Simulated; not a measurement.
The system is NiPt.

```xyz
2
Lattice="2.7099 0.0000 0.0000 0.0000 2.7099 0.0000 0.0000 0.0000 3.5783" Properties=species:S:1:pos:R:3 pbc="T T T"
Pt    0.0000    0.0000    0.0000
Ni    1.3550    1.3550    1.7892
```

The cell comes from a database or a generator and needn't be the stable form of this composition.

Base run:

- Program: an electronic-structure code
- Functional: PBEsol
- Potentials or basis: all-electron LAPW, scalar-relativistic
- Cutoff: 291 eV
- Density cutoff: 1165 eV
- Basis error allowed: 0.001 eV/atom
- k mesh: 7 × 7 × 6
- Occupations: fermi-dirac, width 0.05 eV
- Spin: collinear spin, ferromagnetic start
- Starting moments: [0.0, 1.0] μB

Its results: band gap on the k mesh none (metal or under the smearing width); pressure -5.6 GPa; net moment 1.05 μB per cell; site moments Pt +0.34; Ni +0.74 μB.

Task: The run is repeated on the same cell with these changes: hubbard terms from none to Ni d U = 2 eV, Pt d U = 2 eV. What comes out?

Result: Band gap on the k mesh none (metal or under the smearing width); pressure -3.7 GPa; net moment 1.25 μB per cell; site moments Pt +0.40; Ni +0.88 μB.

Caveats: the k mesh is thin for a metal, which can move the energy by tens of meV per atom; the magnetic state may not be the lowest (some runs); U is the effective U less J, on atomic orbitals that reach past the spheres (some runs); the U is typed as a test and isn't derived for this compound (some runs).

Not every run made on this cell is shown here.

Wall times with 2 atoms in the input: PBEsol single point, 23 s; PBEsol+U single point, 38 s. They ran on 2 threads of Arm Neoverse V1. Launch command: `dft run input.yaml --threads 2 --pin off --max-ram 6144MiB --backend cpu --events-out ev --progress --plain --runs-dir out`. The times give a sense of scale, and aren't a controlled comparison. The hosts were shared, and the program was a development build.
